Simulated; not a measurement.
# MoH2O4: gradients and densities at the nuclei, part 2 of 3

What field gradients would nuclear probes meet in MoH2O4? The gradients are computed first, then checked by further runs. The cell is a computed entry of the Materials Project. Planned: a single point, then r2SCAN, then PBE+SOC.

DFT, PBE, plane-wave PAW, default files, scalar-relativistic, as far as a step names no other. The steps go on from the part before.

**3. Functional r2SCAN**

Input file input.yaml:

```yaml
crystal:
  lattice:
    - [3.691107266, 0.0, 0.0]
    - [1.5130074989, 6.2822631364, 0.0]
    - [1.2716259811, 2.9775861539, 6.6918578146]
  atoms:
    - { symbol: H, position: [0.48313882, 0.72923444, 0.81746886] }
    - { symbol: H, position: [0.51686118, 0.27076556, 0.18253114] }
    - { symbol: H, position: [0.23188427, 0.17791215, 0.36616038] }
    - { symbol: H, position: [0.76811573, 0.82208785, 0.63383962] }
    - { symbol: Mo, position: [0.25464714, 0.66229086, 0.2927669] }
    - { symbol: Mo, position: [0.74535286, 0.33770914, 0.7072331] }
    - { symbol: O, position: [0.31630878, 0.75684619, 0.04049469] }
    - { symbol: O, position: [0.68369122, 0.24315381, 0.95950531] }
    - { symbol: O, position: [0.23497026, 0.43035627, 0.62980503] }
    - { symbol: O, position: [0.76502974, 0.56964373, 0.37019497] }
    - { symbol: O, position: [0.12935667, 0.91095169, 0.33040628] }
    - { symbol: O, position: [0.87064333, 0.08904831, 0.66959372] }
    - { symbol: O, position: [0.39551981, 0.29253246, 0.30296278] }
    - { symbol: O, position: [0.60448019, 0.70746754, 0.69703722] }
kpoints:
  mp_grid: { grid: [6, 4, 3] }
scf:
  occupations: { method: fermi_dirac, width: 0.02 }
hamiltonian:
  xc: r2scan
  pseudopotentials: { kind: paw }
output:
  forces: true
  stress: true
  populations: true
  efg:
    quadrupole_moments_barn: { H: 0.00285783, Mo: -0.022, O: -0.02558 }
    contact_densities: true
  write_density: true
  write_potential: true
  elf: true
  volumetric_format: npy
```

Launch:

```
> dft run input.yaml --threads 1 --pin off --max-ram 2560MiB --backend cpu --events-out ev --progress --plain --runs-dir out
```

What it wrote:

```text
Warning: RAYON_NUM_THREADS=1 ignored (pool sized by the plan → 1); use --threads N
Mo: output.efg is read without spin–orbit coupling, which moves field gradients at and beside such atoms by some per cent and up to a factor of two; PAW files take it under magnetization.noncollinear and magnetization.spin_orbit
Engine: dft, aarch64-unknown-linux-gnu
Pseudopotentials: kind: paw
Pseudopotential: H, paw, valence charge 1, recommended cutoff 500 eV (meta_gga), H.paw
Pseudopotential: Mo, paw, valence charge 14, recommended cutoff 500 eV (meta_gga), Mo.paw
Pseudopotential: O, paw, valence charge 6, recommended cutoff 500 eV (meta_gga), O.paw
Functional definition: r2SCAN
  parameter k0 = 0.174
  parameter k1 = 0.065
  parameter a1 = 4.9479
  exchange = r2scan_x(k0 = k0, k1 = k1, a1 = a1)
  correlation = r2scan_c
Crystal: 14 atoms, lattice volume = 155.174 Å³
Basis set: ecut = 500 eV, 3927 PW (Γ), exchange–correlation on 108×192×240 points (64 copies of the dense FFT grid, shifted against one another)
Bands: 54, of which v1, the nominal top of the filled ones, is band 40 counted from 1 (39 counted from 0)
Symmetry: 2 space group operations
Space group: P-1 (ITA 2), of the structure as read, at distance tolerance 5.4e-5 Å
k-points: 38 of 72
Non-local potential: H, projectors of the file, l = 0: 2, l = 1: 1
Non-local potential: Mo, projectors of the file, l = 0: 3, l = 1: 2, l = 2: 2, l = 3: 1
Non-local potential: O, projectors of the file, l = 0: 2, l = 1: 2, l = 2: 1
PAW form: soft (Blöchl's): semilocal exchange-correlation on the pseudo side does not see the compensation charge
PAW frozen core: Mo, regenerated for the run's functional (the file was generated under x = pbe(κ = 0.804, μ = 0.2195149727645171), c = pbe(β = 0.06672455060314922))
PAW frozen core: O, regenerated for the run's functional (the file was generated under x = pbe(κ = 0.804, μ = 0.2195149727645171), c = pbe(β = 0.06672455060314922))
PAW one-centre angular grid: H, 302 points (default); XC on 160 Gauss nodes
PAW one-centre angular grid: Mo, 590 points (default); XC on 160 Gauss nodes
PAW one-centre angular grid: O, 302 points (default); XC on 160 Gauss nodes
Initial density: superposition of atomic densities (neutral atoms: chi_scale 0, normalization atom), corrected by the library's trained network
Initial wavefunctions: pseudopotential atomic-orbital guess
Functional: x = r2scan, c = r2scan; τ floored in thin density (d = 2e-4 eV/Å³)
SCF iter   1: F=—  HF=-14549.583997 eV  |F-HF|=—  |Δ(HF+E_count)|=         —  Δρ=1.70e-2  dr2=7.72e-1  dr2_τ=9.65e-1  ethr=1.77e-3  ⟨swp⟩=6.3  Hψ=8395  notcnv=0  defer=52
preconditioner: auto → Resta (q_TF=auto, 2.443 Å⁻¹)  ε∞=3.9  [insulator: Δε(μ)=3.966 eV  Ē_g=13.988 eV  σ=0.020 eV  W_gap=1.00  n_scr=38 (ndim 8)  ℏωp=23.8 eV  f_vac=0.166  D(μ)=0.00/eV (n_scr^D=0)  ε∞_Penn≈3.9]
SCF iter   2: F=—  HF=-14549.454362 eV  |F-HF|=—  |Δ(HF+E_count)|=   1.30e-1  Δρ=1.34e-2  dr2=2.48e-1  dr2_τ=8.05e-2  ethr=9.65e-4  ⟨swp⟩=2.9  Hψ=4031  notcnv=0  defer=298
SCF iter   3: F=—  HF=-14549.420192 eV  |F-HF|=—  |Δ(HF+E_count)|=   3.42e-2  Δρ=3.77e-3  dr2=1.84e-2  dr2_τ=1.71e-3  ethr=3.10e-4  ⟨swp⟩=2.0  Hψ=2813  notcnv=0  defer=298
SCF iter   4: F=—  HF=-14549.418785 eV  |F-HF|=—  |Δ(HF+E_count)|=   1.41e-3  Δρ=1.46e-3  dr2=2.46e-3  dr2_τ=4.02e-4  ethr=2.31e-5  ⟨swp⟩=2.0  Hψ=2819  notcnv=0  defer=298
SCF iter   5: F=—  HF=-14549.418980 eV  |F-HF|=—  |Δ(HF+E_count)|=   1.95e-4  Δρ=4.72e-4  dr2=3.06e-4  dr2_τ=3.46e-5  ethr=3.07e-6  ⟨swp⟩=2.0  Hψ=2727  notcnv=0  defer=298
SCF iter   6: F=—  HF=-14549.419061 eV  |F-HF|=—  |Δ(HF+E_count)|=   8.13e-5  Δρ=1.92e-4  dr2=6.34e-5  dr2_τ=8.27e-6  ethr=3.82e-7  ⟨swp⟩=2.1  Hψ=3149  notcnv=0  defer=298
SCF iter   7: F=—  HF=-14549.419412 eV  |F-HF|=—  |Δ(HF+E_count)|=   3.51e-4  Δρ=9.94e-5  dr2=1.81e-5  dr2_τ=1.91e-6  ethr=7.92e-8  ⟨swp⟩=2.0  Hψ=2985  notcnv=0  defer=298
SCF iter   8: F=—  HF=-14549.419414 eV  |F-HF|=—  |Δ(HF+E_count)|=   1.67e-6  Δρ=5.12e-5  dr2=4.47e-6  dr2_τ=6.00e-7  ethr=2.26e-8  ⟨swp⟩=2.0  Hψ=2635  notcnv=0  defer=298
SCF iter   9: F=—  HF=-14549.419415 eV  |F-HF|=—  |Δ(HF+E_count)|=   6.90e-7  Δρ=1.49e-5  dr2=4.90e-7  dr2_τ=3.22e-8  ethr=5.58e-9  ⟨swp⟩=2.2  Hψ=2652  notcnv=0  defer=298
SCF iter  10: F=-14549.419415 eV  HF=-14549.419415 eV  |F-HF|=3.66e-8  |Δ(HF+E_count)|=   2.50e-7  Δρ=4.57e-6  dr2=3.83e-8  dr2_τ=2.11e-9  ethr=1.25e-10  ⟨swp⟩=16.9  Hψ=16073  notcnv=0
SCF 1 converged in 10 iterations: F = -14549.419415 eV  dr2 = 3.83e-8
SCF converged after 10 iterations
Free energy (F): -14549.419415 eV
Harris-Foulkes:  -14549.419415 eV  (|F-HF|=3.66e-8)
Internal energy: -14549.419415 eV  (E = F + TS)
E sigma→0 (E₀):  -14549.419415 eV
Fermi energy:    4.486703 eV
--- Per-component energies (eV) ---
  E_band       = -888.614952
  E_kinetic    = 2332.468371
  E_local      = -7628.102699  (includes V_loc(G=0)·N_el)
  E_nonlocal   = 665.804882
  E_hartree    = 2816.341515
  E_xc         = -972.344375
  E_vxc        = -1400.851073  (∫ρ·V_xc dr)
  E_paw        = -7714.006252  (= ΣΔE_a)
  E_vpaw       = -583.921547  (= ΣTr[D̂ρ^β])
  E_aug_tail   = 0.006530  (compensation charges beyond the density's cutoff)
  E_vtau       = 93.299390  (kinetic-family band-sum trace: ∫τ·v_τ [+ j·A + Jᵃ·Aᵃ] dr)
  E_ewald      = -4048.889452
  E_core_change = -0.697935  (= ΣΔE_core)
  E_smearing   = -0.000000  (= −TS)
  E_closure    = 0.000000  (closes the sum)
  Σ components = -14549.419415   (vs F -14549.419415, Δ=0.00e0)
--- Forces (eV/Å), atoms counted from 1 ---
  atom   1  H      0.06168440    -0.04421339    -0.12597388
  atom   2  H     -0.06168440     0.04421339     0.12597388
  atom   3  H      0.10217495     0.06780626    -0.09560052
  atom   4  H     -0.10217495    -0.06780626     0.09560052
  atom   5  Mo    -0.01507826    -0.10901271     0.14771140
  atom   6  Mo     0.01507826     0.10901271    -0.14771140
  atom   7  O     -0.00537139    -0.03150811    -0.16057950
  atom   8  O      0.00537139     0.03150811     0.16057950
  atom   9  O     -0.00805207     0.00557698    -0.00726553
  atom  10  O      0.00805207    -0.00557698     0.00726553
  atom  11  O     -0.01849831     0.17189134     0.04424013
  atom  12  O      0.01849831    -0.17189134    -0.04424013
  atom  13  O     -0.03616560    -0.10508505    -0.00746584
  atom  14  O      0.03616560     0.10508505     0.00746584
  max |Σ_I F_I| component: 0.00e0 eV/Å
--- Stress (GPa, compression-positive) ---
        0.066863      -0.077523       0.077115
       -0.077531       1.127007       0.291997
        0.077109       0.291989       0.967002
  P = ⅓ Tr σ = 0.7203 GPa (7.203 kbar)
--- PAW observables at the nuclei: V_zz in 10²¹ V/m², potentials from the cell's mean, atoms counted from 1 ---
  atom   1  H  V_zz =    +3.401458   η = 0.1500   by run symmetry: allowed   C_q = +0.2350 MHz
            electrostatic potential = -37.492088 V   contact ρ = 2.794081 e/Å³
  atom   2  H  V_zz =    +3.401458   η = 0.1500   by run symmetry: allowed   C_q = +0.2350 MHz
            electrostatic potential = -37.492088 V   contact ρ = 2.794081 e/Å³
  atom   3  H  V_zz =    +3.813886   η = 0.1175   by run symmetry: allowed   C_q = +0.2635 MHz
            electrostatic potential = -37.478188 V   contact ρ = 2.857859 e/Å³
  atom   4  H  V_zz =    +3.813886   η = 0.1175   by run symmetry: allowed   C_q = +0.2635 MHz
            electrostatic potential = -37.478188 V   contact ρ = 2.857859 e/Å³
  atom   5  Mo V_zz =    -6.124325   η = 0.9049   by run symmetry: allowed   C_q = +3.2579 MHz
            electrostatic potential = -6342.200794 V   contact ρ = 594873.938916 e/Å³
  atom   6  Mo V_zz =    -6.124325   η = 0.9049   by run symmetry: allowed   C_q = +3.2579 MHz
            electrostatic potential = -6342.200794 V   contact ρ = 594873.938916 e/Å³
  atom   7  O  V_zz =    +4.888802   η = 0.4858   by run symmetry: allowed   C_q = -3.0238 MHz
            electrostatic potential = -619.295270 V   contact ρ = 2156.009148 e/Å³
  atom   8  O  V_zz =    +4.888802   η = 0.4858   by run symmetry: allowed   C_q = -3.0238 MHz
            electrostatic potential = -619.295270 V   contact ρ = 2156.009148 e/Å³
  atom   9  O  V_zz =    +6.635703   η = 0.9028   by run symmetry: allowed   C_q = -4.1043 MHz
            electrostatic potential = -619.150945 V   contact ρ = 2151.847098 e/Å³
  atom  10  O  V_zz =    +6.635703   η = 0.9028   by run symmetry: allowed   C_q = -4.1043 MHz
            electrostatic potential = -619.150945 V   contact ρ = 2151.847098 e/Å³
  atom  11  O  V_zz =    +4.769156   η = 0.0384   by run symmetry: allowed   C_q = -2.9498 MHz
            electrostatic potential = -619.449841 V   contact ρ = 2156.320816 e/Å³
  atom  12  O  V_zz =    +4.769156   η = 0.0384   by run symmetry: allowed   C_q = -2.9498 MHz
            electrostatic potential = -619.449841 V   contact ρ = 2156.320816 e/Å³
  atom  13  O  V_zz =   -14.915384   η = 0.6250   by run symmetry: allowed   C_q = +9.2255 MHz
            electrostatic potential = -619.135897 V   contact ρ = 2148.965345 e/Å³
  atom  14  O  V_zz =   -14.915384   η = 0.6250   by run symmetry: allowed   C_q = +9.2255 MHz
            electrostatic potential = -619.135897 V   contact ρ = 2148.965345 e/Å³
--- Band table (eV; the first three rows and the last of 38) ---
  k-point 0: bands = ["-60.1196", "-60.1117", "-33.8342", "-33.7995", "-33.6697", "-33.6145", "-33.3843", "-33.3543", "-17.0507", "-16.9218", "-15.7665", "-15.2090", "-14.2236", "-14.1681", "-14.0189", "-14.0034", "-4.0994", "-3.8585", "-2.5925", "-2.5212", "-2.2447", "-1.7452", "-0.8903", "-0.7506", "-0.6099", "0.0958", "0.2110", "0.2985", "0.5303", "0.5581", "1.3072", "1.3197", "1.3352", "1.4195", "1.5897", "1.7692", "1.9644", "2.2710", "2.3330", "2.5791", "6.4512", "6.5846", "7.5272", "7.6002", "8.0740", "8.4039", "9.2524", "9.7829", "10.0236", "10.7576", "11.3167", "13.8768", "14.1925", "14.4211"]
  k-point 1: bands = ["-60.1196", "-60.1117", "-33.8339", "-33.7997", "-33.6693", "-33.6151", "-33.3843", "-33.3544", "-17.0231", "-16.9366", "-15.7843", "-15.2117", "-14.2598", "-14.1438", "-14.0196", "-13.9882", "-3.9681", "-3.8457", "-2.5357", "-2.3721", "-2.2267", "-2.1541", "-1.1364", "-0.6788", "-0.4020", "-0.2531", "0.2336", "0.3725", "0.5920", "0.8601", "1.0180", "1.1943", "1.4565", "1.4611", "1.6504", "1.7579", "2.0653", "2.2379", "2.4012", "2.5429", "6.4829", "6.5537", "7.3230", "7.7829", "8.0843", "8.3997", "9.3015", "9.7120", "10.4171", "10.8117", "11.3564", "12.7855", "13.8900", "14.5553"]
  k-point 2: bands = ["-60.1196", "-60.1117", "-33.8341", "-33.7996", "-33.6694", "-33.6150", "-33.3843", "-33.3544", "-17.0158", "-16.9209", "-15.7663", "-15.2093", "-14.2558", "-14.1654", "-14.0449", "-14.0229", "-4.0553", "-3.8905", "-2.4785", "-2.3121", "-2.2085", "-1.6002", "-0.9190", "-0.6382", "-0.5958", "0.0499", "0.1477", "0.2185", "0.3817", "0.4131", "0.9863", "1.2734", "1.3909", "1.4841", "1.6193", "1.7222", "1.9037", "2.1664", "2.4075", "2.5782", "6.5089", "6.6187", "7.3892", "7.6372", "8.0858", "8.3999", "9.2598", "9.8087", "10.5493", "11.0158", "11.4235", "13.1528", "13.6520", "14.4353"]
  k-point 37: bands = ["-60.1120", "-60.1120", "-33.8143", "-33.8057", "-33.6469", "-33.6429", "-33.4938", "-33.4886", "-16.9073", "-16.8619", "-14.8096", "-14.8000", "-14.1490", "-14.1068", "-14.0732", "-13.9954", "-4.0493", "-3.9650", "-2.5146", "-2.4836", "-1.7665", "-1.5983", "-1.4017", "-1.2492", "-1.1189", "-0.8355", "-0.6655", "-0.4307", "-0.1486", "0.0924", "0.5389", "0.9866", "1.5268", "1.7038", "1.8705", "2.0327", "2.2416", "2.3191", "2.4459", "2.5254", "6.3041", "6.3891", "6.9947", "7.1557", "7.8290", "7.8720", "10.1509", "10.2392", "11.0251", "11.3745", "13.3797", "13.7991", "14.2189", "14.9667"]
--- Löwdin populations: 14 sites ---
  site symbol       q [e]
     0      H      0.5926
     1      H      0.5926
     2      H      0.5852
     3      H      0.5852
     4     Mo     12.2675
     5     Mo     12.2675
     6      O      6.4449
     7      O      6.4449
     8      O      6.7100
     9      O      6.7100
    10      O      6.4400
    11      O      6.4400
    12      O      6.6905
    13      O      6.6905
  spilling = 0.006733 (of n_electrons = 80.000000)
```

It took 66 s on 1 thread of Arm Neoverse V1, shared host; peak memory 0.86 GiB.

At the end: gap on the mesh 3.59 eV, largest force 0.184 eV/Å, pressure 0.7 GPa.

Against step 2 (V_zz in 10²¹ V/m²):

| site | atoms | V_zz, PBE | V_zz, r2SCAN | η, PBE | η, r2SCAN |
| --- | --- | --- | --- | --- | --- |
| H1 | 1, 2 | 3.50 | 3.40 | 0.14 | 0.15 |
| H3 | 3, 4 | 3.91 | 3.81 | 0.11 | 0.12 |
| Mo | 5, 6 | -6.91 | -6.12 | 0.66 | 0.90 |
| O7 | 7, 8 | 4.84 | 4.89 | 0.45 | 0.49 |
| O9 | 9, 10 | 6.41 | 6.64 | 0.92 | 0.90 |
| O11 | 11, 12 | 4.72 | 4.77 | 0.05 | 0.04 |
| O13 | 13, 14 | -14.62 | -14.92 | 0.62 | 0.62 |

The sizes of the gradients above 0.15 moved by 2.4 % in the median, 11 % at the site that moves most (small gradients counted from 0.15; Mo, -6.91 to -6.12). The cutoff follows the datasets, from 420 to 500 eV.

Density in a lattice plane of the grid's cell (edges 6.46 and 7.43 Å, at 0.232 of the third edge), which holds H and Mo and O.

Ten even steps from ' ' (0.01 e/Å³) to '@' (6.44 e/Å³):
```
                              ......    
                                        
                                        
                                        
              ....                      
            ..--++--..                  
            ..++@@@@==                  
              ::##@@**..                
                ..----..                
                                        
                                        
      ......          ::----......::::  
      ..::::::..    ..==%%@@**::::++**--
..      ..::--::..    --%%@@@@++::--**==
..          ......    ..++%%@@**::..::::
                        ..--++==..      
                          ..::::..      
                          ..==++--      
                          ..==##**::    
                            ..==++--    
```
Columns run along the first of these edges and rows up along the second, over one cell in 20 and 20 even steps from the bottom left corner. Atoms in the plane (fractional): H at (0.18, 0.37), Mo at (0.66, 0.29), O at (0.43, 0.63).

ELF in the same plane.

Ten even steps from '0' (0.00) to '9' (0.96):
```
10000000000002688875
00000000000000135652
00000000000000000000
00000233320000010000
00001467764100111000
11101588787400121000
12100378558730011000
01100168757851000000
00000026888851000000
00000001466420012210
00464210001111146763
30699754102576347887
72299977512777746778
85048888831774564778
86103578851376674488
65100256741024553146
22000023320134443111
00000000000157878630
00000000000157867872
00000000000036888885
```
Columns run along the first of these edges and rows up along the second, over one cell in 20 and 20 even steps from the bottom left corner. Atoms in the plane (fractional): H at (0.18, 0.37), Mo at (0.66, 0.29), O at (0.43, 0.63).

Both are smooth fields of the valence electrons: close to the nuclei they are not physical.

The highest ELF values outside the cores: 0.99 at H; 0.91 beside O, off the lines to its neighbours, 0.7 Å from O; 0.87 on the O–H line, 0.7 Å from O.

(Continued in part 3 of 3.)
